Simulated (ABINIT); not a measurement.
Runs of ABINIT 10.8.3 (patched build) on Te2Pd (Merenskyite). The structure is trigonal, space group P-3m1 (No. 164). The conventional cell has a = 4.037 Å, b = 4.037 Å, c = 5.126 Å, α = 90.00°, β = 90.00°, γ = 120.00°. Around Te (site symmetry 3m) lie 3 Pd at 2.66 Å. Pd (site symmetry -3m) is surrounded by 6 Te at 2.66 Å. 

```tsv
level	gap on the mesh (eV)	pressure (GPa)	relaxed volume (Å³/atom)	largest force (eV/Å)
PBE+D2	none	0.1	(a)	0.01
PBE+D3	none	0.0	24.19	-
PBE+D3(BJ)	none	0.1	24.02	0.01
PBE	none	0.0	25.54	-
```

Alike in all rows: task relaxation of cell and atoms; potentials or basis JTH PAW PBE v2.0; no spin polarisation; cell relaxed; k mesh 6 × 6 × 4; cutoff (eV) 599; smearing fermi-dirac 0.05 eV.

Estimate the missing entries.

(a) 24.06.

Caveats: pairwise dispersion overbinds metals, which lowers pressure and volume (some runs).

A k mesh can miss the band edges, and the runs leave out spin-orbit coupling on Pd, Te.

A gap of «none» marks a metal or a gap under the smearing width.

Timing: 4 timed runs behind this (inputs of 3 atoms) needed 11 to 14 min of wall time each, on one thread of Arm Neoverse V1. Of these: PBE cell relaxation, 11 min; PBE+D2 cell relaxation, 14 min. The times give a sense of scale, and aren't a controlled comparison. The hosts were shared with other jobs.
